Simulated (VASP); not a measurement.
# In2Au under changes of volume

One of the cells (23.802 Å³/atom); the others are scaled copies at fixed shape and fractional positions:

```
Au In
1.0
     0.00000    3.29282    3.29282
     3.29282    0.00000    3.29282
     3.29282    3.29282    0.00000
Au In
1 2
Direct
  0.00000 0.00000 0.00000
  0.75000 0.75000 0.75000
  0.25000 0.25000 0.25000
```

```yaml
Program: VASP 6.6.1
Functional: r2SCAN
Potentials_or_basis: VASP PAW PBE potentials, release 64 (Au, In_d)
Cutoff: 520 eV
k_mesh: 6 × 6 × 6
Occupations: fermi-dirac, width 0.05 eV
Spin: no spin polarisation
```

| volume (Å³/atom) | energy over the lowest point (meV/atom) | pressure (GPa) |
| --- | --- | --- |
| 22.850 | ? | ? |
| 23.326 | 2.12 | 1.4 |
| 23.802 | 0.00 | -0.1 |
| 24.278 | 1.85 | -1.2 |
| 24.754 | 6.43 | -2.2 |

Task: What does the run at 22.850 Å³/atom give?

Result: Energy over the lowest point 8.76 meV/atom; pressure 2.9 GPa.

Worked out: A Birch-Murnaghan fit of order 2 (a polynomial in V^(-2/3)) to the other rows has its minimum at 23.82 Å³/atom with B0 = V·E''(V) = 59 GPa. It gives 7.91 meV/atom at 22.850 Å³/atom, against the run's 8.76, and -dE/dV = 2.7 GPa, against 2.9.

Energies are extrapolated to zero smearing.

Caveats: the PAW data sets were made with another functional, which shifts forces and pressure a little.

Cost: 5 timed runs behind this (r2SCAN equation of state; inputs of 3 atoms) took 66 to 97 s of wall time each (median 78 s), on one MPI rank of Intel Xeon 6975P-C (Granite Rapids). Launch command: `mpirun -np 1 vasp_std > vasp.out`. The hosts were shared with other jobs.
